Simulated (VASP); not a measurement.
# GaP (P6_3mc) in VASP: single point with PBE

Aim: the single point of GaP with PBE.

Program: VASP 6.6.1. These are calculated values, not measurements. Logs are shortened: lines on timing, memory, paths and dates and some standing lists are left out, and cuts for length are marked.

### Step 1. The cell of the first run

The structure is hexagonal, space group P6_3mc (No. 186). The conventional cell has a = 3.842 Å, b = 3.842 Å, c = 6.333 Å, α = 90.00°, β = 90.00°, γ = 120.00°. Ga (site symmetry 3m) is surrounded by 4 P at 2.36 to 2.37 Å. Around P (site symmetry 3m) lie 4 Ga at 2.36 to 2.37 Å.

Measurements of this composition are mostly on another form, of space group No. 216.

### Step 2. Single point, PBE (the relaxed cell repeated 4 times, on the trajectory's mesh)

Input file INCAR:

```
PREC     = Accurate       # precision mode
ENCUT    = 520            # plane-wave cutoff, eV
EDIFF    = 1E-6           # SCF threshold, eV
ISMEAR   = 0              # smearing method
SIGMA    = 0.1            # smearing width, eV
LREAL    = Auto         
LASPH    = T              # aspherical terms in the spheres
NELM     = 100            # most SCF steps
ALGO     = Fast           # electronic algorithm
ISIF     = 2              # what is computed and relaxed
LWAVE    = F              # write WAVECAR
LCHARG   = F              # write CHGCAR
GGA      = PE             # functional
NBANDS   = 86             # bands
ISYM     = 0
```

Input file KPOINTS:

```
Automatic mesh
0
Gamma
  2 2 2
  0.5 0.5 0.5
```

Input file POSCAR:

```
GaP
1.0
   -1.9208594423      3.3270261483     -6.3329327300
   -1.9208594423      3.3270261483      6.3329327300
    7.6834377692      0.0000000000      0.0000000000
Ga P
8 8
Direct
    0.9166394217      0.4166939117      0.3333333333
    0.4166394217      0.9166939117      0.3333333333
    0.9166394217      0.4166939117      0.8333333333
    0.4166394217      0.9166939117      0.8333333333
    0.3333060883      0.3333605783      0.1666666667
    0.8333060883      0.8333605783      0.1666666667
    0.3333060883      0.3333605783      0.6666666667
    0.8333060883      0.8333605783      0.6666666667
    0.7296939117      0.6036394217      0.3333333333
    0.2296939117      0.1036394217      0.3333333333
    0.7296939117      0.6036394217      0.8333333333
    0.2296939117      0.1036394217      0.8333333333
    0.1463605783      0.5203060883      0.1666666667
    0.6463605783      0.0203060883      0.1666666667
    0.1463605783      0.5203060883      0.6666666667
    0.6463605783      0.0203060883      0.6666666667
```

Potentials or basis: VASP PAW PBE potentials, release 64 (Ga_d, P).

Run with:

```
> cat potpaw_PBE.64/Ga_d/POTCAR potpaw_PBE.64/P/POTCAR > POTCAR
> mpirun -np 1 vasp_std > vasp.out
```

OUTCAR:

```text
PREC = Accurate
   ENCUT = 520
   EDIFF = 1E-6
   ISMEAR = 0
   LREAL = Auto
   LASPH = T
   NELM = 100
   ISIF = 2
   GGA = PE
   ISYM = 0

 ion  position               nearest neighbor table
   1  0.917  0.417  0.333-  13 2.36  15 2.36  14 2.36   9 2.37
   2  0.417  0.917  0.333-  14 2.36  16 2.36  13 2.36  10 2.37
   3  0.917  0.417  0.833-  15 2.36  13 2.36  16 2.36  11 2.37
   4  0.417  0.917  0.833-  16 2.36  14 2.36  15 2.36  12 2.37
   5  0.333  0.333  0.167-  10 2.36  12 2.36   9 2.36  13 2.37
   6  0.833  0.833  0.167-   9 2.36  11 2.36  10 2.36  14 2.37
[... 8 lines left out ...]
  15  0.146  0.520  0.667-   3 2.36   1 2.36   4 2.36   7 2.37
  16  0.646  0.020  0.667-   4 2.36   2 2.36   3 2.36   8 2.37

IMPORTANT INFORMATION: All symmetrisations will be switched off!
NOSYMM: (Re-)initialisation of all symmetry stuff for point group C_1.

----------------------------------------------------------------------------------------

                                     Primitive cell

  volume of cell :     323.7775

  direct lattice vectors                    reciprocal lattice vectors
    -1.920859442  3.327026148 -6.332932730     0.000000000  0.150284361 -0.078952362
    -1.920859442  3.327026148  6.332932730     0.000000000  0.150284361  0.078952362
     7.683437769  0.000000000  0.000000000     0.130150075  0.075142181  0.000000000

  length of vectors
     7.407080461  7.407080461  7.683437769     0.169761199  0.169761199  0.150284361

  position of ions in fractional coordinates (direct lattice)
     0.916639422  0.416693912  0.333333333
     0.416639422  0.916693912  0.333333333
     0.916639422  0.416693912  0.833333333
     0.416639422  0.916693912  0.833333333
     0.333306088  0.333360578  0.166666667
     0.833306088  0.833360578  0.166666667
[... 8 lines left out ...]
     0.146360578  0.520306088  0.666666667
     0.646360578  0.020306088  0.666666667

  ion indices of the primitive-cell ions
   primitive index   ion index
                 1           1
                 2           2
                 3           3
                 4           4
                 5           5
                 6           6
[... 8 lines left out ...]
                15          15
                16          16

----------------------------------------------------------------------------------------

 KPOINTS: Automatic mesh

Automatic generation of k-mesh.
 Grid dimensions read from file:
 generate k-points for:    2    2    2

 Generating k-lattice:

  Cartesian coordinates                     Fractional coordinates (reciprocal lattice)
     0.000000000  0.075142181 -0.039476181     0.500000000  0.000000000  0.000000000
     0.000000000  0.075142181  0.039476181     0.000000000  0.500000000  0.000000000
     0.065075037  0.037571090  0.000000000    -0.000000000 -0.000000000  0.500000000

  Length of vectors
     0.084880600  0.084880600  0.075142181

  Shift w.r.t. Gamma in fractional coordinates (k-lattice)
     0.500000000  0.500000000  0.500000000

 Subroutine IBZKPT returns following result:
 ===========================================

 Found      4 irreducible k-points:

 Following reciprocal coordinates:
            Coordinates               Weight
  0.250000  0.250000  0.250000      2.000000
 -0.250000  0.250000  0.250000      2.000000
 -0.250000  0.250000 -0.250000      2.000000
 -0.250000 -0.250000  0.250000      2.000000
   k-points           NKPTS =      4   k-points in BZ     NKDIM =      4   number of bands    NBANDS=     86
   number of dos      NEDOS =    301   number of ions     NIONS =     16
   total plane-waves  NPLWV = 188160
   dimension x,y,z NGX =    56 NGY =   56 NGZ =   60
   dimension x,y,z NGXF=   112 NGYF=  112 NGZF=  120
   ions per type =               8   8
   NGX,Y,Z   is equivalent  to a cutoff of  12.57, 12.57, 12.98 a.u.
   NGXF,Y,Z  is equivalent  to a cutoff of  25.14, 25.14, 25.96 a.u.
 SYSTEM =  unknown system
   PREC   = accura    normal or accurate (medium, high low for compatibility)
   ISTART =      0    job   : 0-new  1-cont  2-samecut
   ICHARG =      2    charge: 1-file 2-atom 10-const
   ISPIN  =      1    spin polarized calculation?
   LNONCOLLINEAR =      F non collinear calculations
   LSORBIT =      F    spin-orbit coupling
   LASPH  =      T    aspherical Exc in radial PAW
   ENCUT  =  520.0 eV  38.22 Ry    6.18 a.u.  13.77 13.77 14.29*2*pi/ulx,y,z
   NELM   =    100;   NELMIN=  2; NELMDL= -5     # of ELM steps
   EDIFF  = 0.1E-05   stopping-criterion for ELM
   LREAL  =      T    real-space projection
   EDIFFG = 0.1E-04   stopping-criterion for IOM
   NSW    =      0    number of steps for IOM
   IBRION =     -1    ionic relax: 0-MD 1-quasi-New 2-CG
   NFREE  =      0    steps in history (QN), initial steepest desc. (CG)
   ISIF   =      2    stress and relaxation
   ISYM   =      0    0-nonsym 1-usesym 2-fastsym
   POTIM  = 0.5000    time-step for ionic-motion
   TEBEG  =    0.0;   TEEND  =   0.0 temperature during run
   PSTRESS=    0.0 pullay stress
   NELECT =     144.0000    total number of electrons
   NUPDOWN=      -1.0000    fix difference up-down
   EMIN   =  10.00;   EMAX   =-10.00  energy-range for DOS
   EFERMI =   0.00;   METHOD = LEGACY
   ISMEAR =     0;   SIGMA  =   0.10  broadening in eV -4-tet -1-fermi 0-gaus
   EFERMI_NEDOS =   21; number of points for ismear=-14 and -15
   IALGO  =     68    algorithm
   IMIX   =      4    mixing-type and parameters
     AMIX     =   0.40;   BMIX     =  1.00
     AMIX_MAG =   1.60;   BMIX_MAG =  1.00
  volume/ion in A,a.u.               =      20.24       136.56
  Fermi-wavevector in a.u.,A,eV,Ry     =   1.249626  2.361451 21.246389  1.561566
  Thomas-Fermi vector in A             =   2.383658
   LORBIT       =      0    0 simple, 1 ext, 2 COOP (PROOUT), +10 PAW based schemes
   GGA     = PE    functional components
   LHFCALC =     F    Hartree Fock is set to
   AEXX    =    0.0000 exact exchange contribution
   IVDW    =     0    specifies the selected vdW correction
   LEPSILON=     F    determine dielectric tensor
   LRPA    =     F    only Hartree local field effects (RPA)
 non-spin polarized calculation
 RMM-DIIS sequential band-by-band and
 Gauss-broadening in eV      SIGMA  =   0.10
  energy-cutoff  :      520.00
  volume of cell :      323.78
 maximum number of plane-waves:      8726
   NGX = 27   NGY = 27   NGZ = 29

 number of electron     144.0000011 magnetization

 Free energy of the ion-electron system (eV)
  ---------------------------------------------------
  ext. energy  EPLUGINS =         0.00000000
  ---------------------------------------------------
  free energy    TOTEN  =       -73.08850497 eV

  energy without entropy =      -73.08850497  energy(sigma->0) =      -73.08850497

 E-fermi :   4.7715     XC(G=0):  -9.8345

 val. band max:        4.2765228637   @ k =  -0.2500   0.2500  -0.2500
 cond. band min:       6.3182970200   @ k =  -0.2500   0.2500   0.2500
 fundamental gap:      2.0417741564
 Fermi energy:         4.7714725455

 k-point     1 :       0.2500    0.2500    0.2500
  band No.  band energies     occupation
      1     -10.0065      2.00000
      2     -10.0065      2.00000
      3      -9.9954      2.00000
      4      -9.9954      2.00000
      5      -9.9674      2.00000
      6      -9.9674      2.00000
[... 76 lines left out ...]
     83       8.8580      0.00000
     84       8.8814      0.00000

 k-point     2 :      -0.2500    0.2500    0.2500
  band No.  band energies     occupation
      1     -10.0087      2.00000
      2     -10.0087      2.00000
      3     -10.0032      2.00000
      4      -9.9877      2.00000
      5      -9.9877      2.00000
      6      -9.9798      2.00000
[... 76 lines left out ...]
     83       8.8408      0.00000
     84       8.8816      0.00000

 k-point     3 :      -0.2500    0.2500   -0.2500
  band No.  band energies     occupation
      1     -10.0087      2.00000
      2     -10.0087      2.00000
      3     -10.0032      2.00000
      4      -9.9877      2.00000
      5      -9.9877      2.00000
      6      -9.9798      2.00000
[... 76 lines left out ...]
     83       8.8327      0.00000
     84       8.8864      0.00000

 k-point     4 :      -0.2500   -0.2500    0.2500
  band No.  band energies     occupation
      1     -10.0014      2.00000
      2      -9.9974      2.00000
      3      -9.9950      2.00000
      4      -9.9845      2.00000
      5      -9.9845      2.00000
      6      -9.9845      2.00000
[... 76 lines left out ...]
     83       8.9331      0.00000
     84       8.9792      0.00000
 [bands above 84 left out]

------------------------ aborting loop because EDIFF is reached ----------------------------------------

  FORCE on cell =-STRESS in cart. coord.  units (eV):
  Direction    XX          YY          ZZ          XY          YZ          ZX
  --------------------------------------------------------------------------------------
  -------------------------------------------------------------------------------------
  Total        3.7355539      5.3127407      4.8618822     -1.3660589      0.0003232      0.0001912
  in kB       18.4849777     26.2895128     24.0584890     -6.7597924      0.0015992      0.0009462
  external PRESSURE =      22.9443265 kB  Pullay stress =       0.0000000 kB

 VOLUME and BASIS-vectors are now :
 -----------------------------------------------------------------------------
  energy-cutoff  :      520.00
  volume of cell :      323.78
      direct lattice vectors                 reciprocal lattice vectors
    -1.920859442  3.327026148 -6.332932730     0.000000000  0.150284361 -0.078952362
    -1.920859442  3.327026148  6.332932730     0.000000000  0.150284361  0.078952362
     7.683437769  0.000000000  0.000000000     0.130150075  0.075142181  0.000000000

 POSITION                                       TOTAL-FORCE (eV/Angst)
 -----------------------------------------------------------------------------------
     -0.00000      4.43603     -3.16612         0.003021      0.002609     -0.010944
     -0.00000      4.43603      3.16681         0.002981      0.002635     -0.010867
      3.84172      4.43603     -3.16612         0.002986      0.002654     -0.010945
      3.84172      4.43603      3.16681         0.002992      0.002649     -0.010918
      0.00000      2.21802      0.00035        -0.002978     -0.002624     -0.010941
     -1.92086      5.54504      0.00035        -0.002950     -0.002622     -0.010920
[... 8 lines left out ...]
      3.84172      2.21802      2.36817         0.033982      0.020577      0.010903
      3.84172      2.21802     -3.96476         0.034059      0.020616      0.010905
 -----------------------------------------------------------------------------------
    total drift:                               -0.000119     -0.000074     -0.020140

  FREE ENERGIE OF THE ION-ELECTRON SYSTEM (eV)
  ---------------------------------------------------
  free  energy   TOTEN  =       -73.0885049694 eV

  energy  without entropy=      -73.0885049694  energy(sigma->0) =      -73.08850497
```

It took 3.4 min on 1 thread of Intel Xeon Platinum 8559C (Emerald Rapids), shared host; peak memory 0.44 GiB.

Results:

- Free energy: -73.0885 eV
- Pressure: 2.3 GPa
- Largest force: 0.041 eV/Å
- Band gap on the k mesh: 2.04 eV

Forces in eV/Å, atoms in the order of the input:
```
Ga   0.003  0.003 -0.011
Ga   0.003  0.003 -0.011
Ga   0.003  0.003 -0.011
Ga   0.003  0.003 -0.011
Ga  -0.003 -0.003 -0.011
Ga  -0.003 -0.003 -0.011
Ga  -0.003 -0.003 -0.011
Ga  -0.003 -0.003 -0.011
P   -0.034 -0.021  0.011
P   -0.034 -0.021  0.011
P   -0.034 -0.021  0.011
P   -0.034 -0.021  0.011
P    0.034  0.021  0.011
P    0.034  0.021  0.011
P    0.034  0.021  0.011
P    0.034  0.021  0.011
```

Stress tensor (GPa, compression positive):
```
 1.85 -0.68  0.00
-0.68  2.63  0.00
 0.00  0.00  2.41
```

Levels at points of the mesh, in eV from the valence-band top:
```tsv
k point	band 70	band 71	band 72	band 73	band 74	band 75
(0.25, 0.25, 0.25)	-1.05	-0.96	-0.96	2.92	2.92	3.19
```

A k mesh can miss the band edges.
